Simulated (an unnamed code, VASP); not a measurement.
# Two plane-wave programs on TlCl

INCAR

```
ALGO = Normal
EDIFF = 1E-7
ENCUT = 520
GGA = PE
ISIF = 2
ISMEAR = -1
LASPH = T
LCHARG = F
LREAL = F
LWAVE = F
NBANDS = 17
NELM = 100
PREC = Accurate
SIGMA = 0.05
```

KPOINTS

```
k-points
0
Gamma
  7 7 7
```

POSCAR

```
TlCl
1.0
    0.0000000000      3.1760379876      3.1760379876
    3.1760379876      0.0000000000      3.1760379876
    3.1760379876      3.1760379876      0.0000000000
Tl Cl
1 1
Direct
    0.0000000000      0.0000000000      0.0000000000
    0.5000000000      0.5000000000      0.5000000000
```

input.yaml

```yaml
crystal:
  lattice:
    - [0.0, 3.1760379876, 3.1760379876]
    - [3.1760379876, 0.0, 3.1760379876]
    - [3.1760379876, 3.1760379876, 0.0]
  atoms:
    - { symbol: Tl, position: [0.0, 0.0, 0.0] }
    - { symbol: Cl, position: [0.5, 0.5, 0.5] }
hamiltonian:
  xc: pbe
  pseudopotentials: { kind: paw }
kpoints:
  mp_grid: { grid: [7, 7, 7] }
scf:
  occupations: { method: fermi_dirac, width: 0.05 }
output:
  forces: true
  stress: true
  eigenvalues: true
  write_density: true
  write_potential: true
  elf: true
  volumetric_format: npy
```

Change from the starting cell: volume scaled by 0.96.

Alike in both runs: task single point; functional PBE; k mesh 7 × 7 × 7; occupations fermi-dirac, width 0.05 eV; no spin polarisation.

```csv
,VASP,unnamed code
version,VASP 6.6.1,unnamed code
potentials or method,"VASP PAW PBE potentials, release 64 (Tl_d, Cl)",unnamed-code PAW
plane-wave cutoff (eV),520,420
valence electrons in the cell,20,20
```

The unnamed code gave:

- gap on the k mesh at the Fermi level (eV): 2.60
- least direct gap on the mesh (eV): 2.60
- pressure (GPa): 1.9

What did VASP give for the same quantities?

gap on the k mesh at the Fermi level (eV): 2.61; least direct gap on the mesh (eV): 2.61; pressure (GPa): 1.8.

With one functional, cell and mesh, what is left measures potentials, basis and numerics.

Caveats: spin-orbit coupling is left out, which as a rule narrows the gap of such compounds by several tenths of an eV; an odd mesh through Γ misses points on the zone boundary, where band edges often lie (VASP); odd divisions of the mesh miss points on the zone boundary, where band edges often lie, so the gap on the mesh can be too wide (unnamed code).

Time and hardware:

|  | VASP | unnamed code |
| --- | --- | --- |
| wall time | not given | 0.89 s |
| run on | 1 core | 2 threads |
| processor | Intel Xeon 6975P-C (Granite Rapids) | Arm Neoverse V1 |
| launch command | `mpirun -np 1 vasp_std > vasp.out` | `dft run input.yaml --threads 2 --pin off --max-ram 5120MiB --backend cpu --events-out ev --progress --plain --runs-dir out` |

Each time is that of a single run on a host shared with other jobs, which can slow it. A time includes anything else that the run computed. The unnamed code was a development build.
